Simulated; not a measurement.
# Zr: what the smearing changes

An exercise on one series of results from a longer session: the logs are not shown, and one member is left open.

Method: DFT, r2SCAN, all-electron LAPW, scalar-relativistic.

3 further runs of the same task are left out: 1 that didn't finish, 2 set aside as unsound or not needed.

## The structure to begin with

It takes space group Im-3m (No. 229, cubic). Conventional cell: a = 3.582 Å, b = 3.582 Å, c = 3.582 Å, α = 90.00°, β = 90.00°, γ = 90.00°. Zr (site symmetry m-3m) is surrounded by 8 Zr at 3.10 Å.

Structure file:

```
Zr
1.0
    -1.79085    1.79085    1.79085
     1.79085   -1.79085    1.79085
     1.79085    1.79085   -1.79085
Zr
1
Direct
  0.00000 0.00000 0.00000
```

The cell is one relaxed in the Materials Project, used as it stands.

The first run:

input.yaml reads:

```yaml
crystal:
  lattice:
    - [-1.7908472709, 1.7908472709, 1.7908472709]
    - [1.7908472709, -1.7908472709, 1.7908472709]
    - [1.7908472709, 1.7908472709, -1.7908472709]
  atoms:
    - { symbol: Zr, position: [0.0, 0.0, 0.0] }
kpoints:
  mp_grid: { grid: [13, 13, 13] }
scf:
  occupations: { method: fermi_dirac, width: 0.01 }
hamiltonian:
  xc: r2scan
  pseudopotentials: { kind: all_electron, lapw: { basis_error: 0.00025 } }
output:
  forces: true
  stress: true
  eigenvalues: true
```

On the command line:

```console
dft run input.yaml --threads 1 --pin off --max-ram 2048MiB --backend cpu --events-out ev --progress --plain --runs-dir out
```

Steps of the session up to this table: With Fermi–Dirac smearing of 0.01 eV; With Gaussian smearing of 0.2 eV; With Fermi–Dirac smearing of 0.28 eV; With Methfessel–Paxton smearing of 0.2 eV; With tetrahedron filling.

One table of the session follows, with a row left open; its other results are not shown here.

| smearing | energy from the first row (meV/atom) |
| --- | --- |
| Fermi–Dirac smearing of 0.01 eV | 0.00 |
| Gaussian smearing of 0.2 eV | ? |
| Fermi–Dirac smearing of 0.28 eV | -15.03 |
| Methfessel–Paxton smearing of 0.2 eV | -1.04 |
| tetrahedron filling | -3.18 |

Q: Estimate the row for Gaussian smearing of 0.2 eV from the others.

**Answer.** energy from the first row (meV/atom): -0.94. In the column «energy from the first row (meV/atom)» it lies between Methfessel–Paxton smearing of 0.2 eV (-1.04) and Fermi–Dirac smearing of 0.01 eV (0.00).

Energies are those extrapolated to zero smearing.

Caveats from the session: Warnings in the runs' records: tetrahedron derivatives may miss energy slope, band table not solved further.

Cost: 5 timed runs behind this took 9.7 to 11 s of wall time each (median 10 s), on one thread of Arm Neoverse V1. The hosts were shared, so the times are rough. The program was a development build.
